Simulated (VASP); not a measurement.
**ZnSnO3: single point with PBE**

ZnSnO3:

```
CELL_PARAMETERS angstrom
2.67545 1.54467 4.74148
-2.67545 1.54467 4.74148
0.00000 -3.08934 4.74148
ATOMIC_POSITIONS crystal
Sn 0.50184 0.50184 0.50184
Sn 0.00184 0.00184 0.00184
Zn 0.78407 0.78407 0.78407
Zn 0.28407 0.28407 0.28407
O 0.39277 0.10711 0.71281
O 0.71281 0.39277 0.10711
O 0.10711 0.71281 0.39277
O 0.21281 0.60711 0.89277
O 0.60711 0.89277 0.21281
O 0.89277 0.21281 0.60711
```

The cell comes from a database or a generator and needn't be the stable form of this composition.

```json
{"Program": "VASP 6.6.1", "Task": "single point", "Functional": "PBE", "Potentials or basis": "VASP PAW PBE potentials, release 64 (Sn_d, Zn, O)", "Cutoff": "520 eV", "k mesh": "6 × 6 × 6", "Occupations": "fermi-dirac, width 0.05 eV", "Spin": "no spin polarisation", "Further INCAR settings": "ALGO = Normal; EDIFF = 1e-07; NBANDS = 55"}
```

```
Pressure               : -0.1 GPa
Largest force          : 0.015 eV/Å
Band gap on the k mesh : 1.05 eV, direct
```

Forces on the atoms (eV/Å):
```
Sn   0.000  0.000  0.011
Sn   0.000  0.000  0.011
Zn   0.000  0.000 -0.013
Zn   0.000  0.000 -0.013
O    0.015 -0.001  0.001
O   -0.007  0.013  0.001
O   -0.008 -0.012  0.001
O    0.008 -0.012  0.001
O   -0.015 -0.001  0.001
O    0.007  0.013  0.001
```

Stress tensor (GPa, compression positive):
```
-0.08  0.00  0.00
 0.00 -0.08  0.00
 0.00  0.00  0.00
```

Levels at points of the mesh, in eV from the valence-band top:
```tsv
k point	band 42	band 43	band 44	band 45	band 46	band 47
(0.00, 0.00, 0.00)	-0.51	0.00	0.00	1.05	5.53	5.95
(0.50, 0.00, 0.00)	-0.71	-0.23	-0.23	4.26	4.26	6.15
(0.50, 0.50, 0.00)	-0.65	-0.22	-0.15	4.36	5.59	5.97
(0.50, 0.50, 0.50)	-0.26	-0.26	-0.26	4.08	4.08	6.89
```

It took 4.6 min on 1 thread of Intel(R) Xeon(R) Platinum 8259CL CPU @ 2.50GHz (Skylake/Cascade Lake) (shared host), peak memory 0.35 GiB.

Caveat: spin-orbit coupling is left out, which moves the levels of the heavy elements. As with any semilocal functional, this PBE gap is likely too small.
